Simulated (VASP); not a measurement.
A run of VASP 6.6.1:

File INCAR:

```
SYSTEM = Cs2InAgCl6
PREC     = Accurate       ! precision mode
ENCUT    = 520            ! plane-wave cutoff, eV
EDIFF    = 1E-6           ! SCF threshold, eV
ISMEAR   = -1             ! smearing method
SIGMA    = 0.05           ! smearing width, eV
LREAL    = .FALSE.        ! projectors in reciprocal space
LASPH    = .TRUE.         ! aspherical terms in the spheres
NELM     = 100            ! most SCF steps
ALGO     = Normal         ! electronic algorithm
ISIF     = 2              ! what is computed and relaxed
LWAVE    = .FALSE.        ! write WAVECAR
LCHARG   = .TRUE.         ! write CHGCAR
LMAXMIX  = 4              ! l up to which the mixer works
LDAU     = .TRUE.         ! DFT+U
LDAUTYPE = 2            
LDAUL    = -1 -1 2 -1     ! shell
LDAUU    = 0 0 6 0        ! U, eV
LDAUJ    = 0 0 0 0      
LDAUPRINT= 1            
GGA      = PS             ! functional
LELF     = .TRUE.         ! ELF
LVHAR    = .TRUE.
```

KPOINTS

```
regular mesh
0
G
  4 4 4
  0 0 0
```

POSCAR

```
Cs2InAgCl6
1.0
    0.0000000000      5.2345000000      5.2345000000
    5.2345000000      0.0000000000      5.2345000000
    5.2345000000      5.2345000000      0.0000000000
Cs In Ag Cl
2 1 1 6
Direct
    0.7500000000      0.7500000000      0.7500000000
    0.2500000000      0.2500000000      0.2500000000
    0.0000000000      0.0000000000      0.0000000000
    0.5000000000      0.5000000000      0.5000000000
    0.7602100000      0.7602100000      0.2397900000
    0.2397900000      0.2397900000      0.7602100000
    0.7602100000      0.2397900000      0.7602100000
    0.2397900000      0.7602100000      0.7602100000
    0.2397900000      0.7602100000      0.2397900000
    0.7602100000      0.2397900000      0.2397900000
```

Potentials or basis: VASP PAW PBE potentials, release 64 (Cs_sv, In_d, Ag, Cl).

Command:

```bash
$ cat potpaw_PBE.64/Cs_sv/POTCAR potpaw_PBE.64/In_d/POTCAR potpaw_PBE.64/Ag/POTCAR potpaw_PBE.64/Cl/POTCAR > POTCAR
$ mpirun -np 1 vasp_std > vasp.out
```

Hardware: 1 thread of Intel(R) Xeon(R) Platinum 8488C (Sapphire Rapids) (shared host).

Question: Estimate the wall time of this run.

Answer: It took 4.2 min on 1 thread of Intel(R) Xeon(R) Platinum 8488C (Sapphire Rapids), on a shared host, peak memory 0.49 GiB. Counts: scf iterations 14, k points 8.
